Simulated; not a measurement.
AlN: stiffness from a series of strains

```yaml
crystal:
  lattice:
    - [3.11100, 0.00000, 0.00000]
    - [-1.55550, 2.69421, 0.00000]
    - [0.00000, 0.00000, 4.97800]
  atoms:
    - { symbol: Al, position: [0.33333, 0.66667, 0.00000] }
    - { symbol: Al, position: [0.66667, 0.33333, 0.50000] }
    - { symbol: N, position: [0.33333, 0.66667, 0.38500] }
    - { symbol: N, position: [0.66667, 0.33333, 0.88500] }
```

Atoms are numbered in the order listed.

The cell is COD entry 9008860, as deposited and not checked against the literature; nothing was relaxed.

Theory: DFT, PBE, all-electron LAPW, scalar-relativistic.

The runs use a Γ-centred 11×11×6 k mesh, Fermi–Dirac smearing of 0.02 eV, basis error target 1 meV/atom, no spin polarisation.

The strain is applied along the Cartesian axes of the cell as listed (γ is the engineering shear, twice εxy = εyz = εzx). Fractional coordinates are held (clamped ions).

σ is the change of stress from the unstrained cell, whose pressure is 3.95 GPa (positive in compression); in σ tension is positive, so slopes are stress–strain coefficients at that pressure.

Only quantities that a quadratic follows smoothly over the whole series are listed; rougher ones are left out.

| γ | σxy (GPa) | σyz (GPa) |
| --- | --- | --- |
| -0.0300 | -5.39 | -3.82 |
| -0.0200 | -3.59 | -2.56 |
| -0.0100 | -1.80 | -1.28 |
| 0.0000 | 0.00 | 0.00 |
| 0.0200 | 3.61 | 2.58 |
| 0.0300 | 5.42 | 3.88 |

Task: Fit the series and read off the stiffness at zero strain.

Result: Least-squares fits y = p0 + p1 x + p2 x² to the rows give σxy (GPa): p1 = 180, p2 = 16; σyz (GPa): p1 = 128, p2 = 34.

Task: One run, at γ = 0.0100, is withheld. Predict its row.

Result: The fits give 1.80, 1.29; the run gave 1.80, 1.29.

Run times: 7 timed runs behind this (inputs of 4 atoms) needed 31 s to 4.1 min of wall time each (median 1.9 min), on one thread of Intel Xeon 6975P-C (Granite Rapids) or Intel Xeon Platinum 8259CL (Skylake/Cascade Lake), where recorded. Launch command of the longest: `dft run input.yaml --threads 1 --pin off --max-ram 4096MiB --backend cpu --events-out ev --progress --plain --runs-dir out`. Some hosts were shared, and the program was a development build.
